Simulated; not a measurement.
TiO2: Li interstitial

Level of theory: DFT PBE+U, scalar-relativistic, plane waves, PAW. Settings: 420 eV cutoff, 2×2×2 k-mesh, shifted by half a step, Gaussian smearing of 0.01 eV, collinear spin in charge 0 alone, U_eff Ti 4.0 eV on d shells.

Host crystal, relaxed:

```
Ti O
1.0
    -1.90900    1.90900    4.88756
     1.90900   -1.90900    4.88756
     1.90900    1.90900   -4.88756
Ti O
2 4
Cartesian
  0.0000 0.0000 0.0000
  0.0000 1.9090 2.4438
  0.0000 1.9090 4.4506
  0.0000 0.0000 2.0068
  0.0000 1.9090 0.4370
  0.0000 0.0000 7.7683
```

Supercell of 30 atoms, rows in host cell vectors: -1 1 -1; -1 -2 -2; 0 1 2. Atoms relax at the host's cell from a start displaced at random by 0.06 Å near the defect, so other minima may exist. The cell is small, so energies carry finite-size errors of tenths of an eV. The host's Kohn–Sham gap is 2.62 eV.

With moments and this functional the run may sit in a state above the lowest one.

Defect: Li interstitial at (0.250, 0.750, 0.500) of the host cell, charge +1.

(1) Give the relaxed supercell.

## Answers

(1)
```xyz
31
Lattice="1.9090 -5.7270 4.8876 -5.7270 -1.9090 -4.8876 5.7270 1.9090 -4.8876" Properties=species:S:1:pos:R:3 pbc="T T T"
Ti   -0.0169    0.0002   -0.0053
Ti    1.9153   -1.9182   -4.8889
Ti   -1.8932   -1.8941   -4.8916
Ti   -0.0004   -3.8103   -0.0031
Ti    3.8103   -3.7941   -0.0010
Ti    0.0537   -5.6844    2.4437
Ti   -0.0551   -1.9355   -7.3317
Ti    1.9090    0.0069   -2.4468
Ti   -1.8750   -3.8653   -2.4493
Ti    1.8743   -3.7566   -2.4497
O     5.7257   -3.7877   -0.4464
O    -0.0003   -1.9237   -5.3342
O    -3.8183   -1.9021   -5.3084
O    -1.9061   -3.8565   -0.4496
O     1.9059   -3.7654   -0.4490
O    -1.9813   -1.9025   -2.8694
O     5.7275   -1.9008   -2.8735
O     1.9323   -1.8919   -2.8841
O    -1.9332   -5.7303   -2.8846
O     1.9811   -5.7179   -2.8697
O     0.0446   -5.7161    0.4434
O    -0.0465   -1.9044    0.4431
O     1.9085    0.0066   -4.4736
O    -1.8861   -3.8097   -4.4464
O     1.8854   -3.8114   -4.4469
O     3.8072    0.0310   -2.0096
O    -0.0002   -3.8103   -2.0198
O    -3.8199   -3.7391   -2.0236
O     3.8192   -3.8821   -2.0238
O     1.9188   -5.7427    2.8782
Li    1.9092    0.0070   -7.3316
```
Around the defect: 4 O at 1.89 Å. The run ended with a moment of 0.00 μB (no spin polarisation).

Wall times, where recorded: PBE+U single point (30 atoms), 7.2 s on 4 threads of Arm Neoverse V2; PBE+U relaxation (2 runs, 31 atoms), 64 s to 7.4 min each on 4 threads of Arm Neoverse V1. Launch command: `dft run input.yaml --threads 4 --pin off --max-ram 10240MiB --backend cpu --events-out ev --progress --plain --runs-dir out`. The times give a sense of scale, and aren't a controlled comparison. The machines were shared with other jobs. The program was a development build.
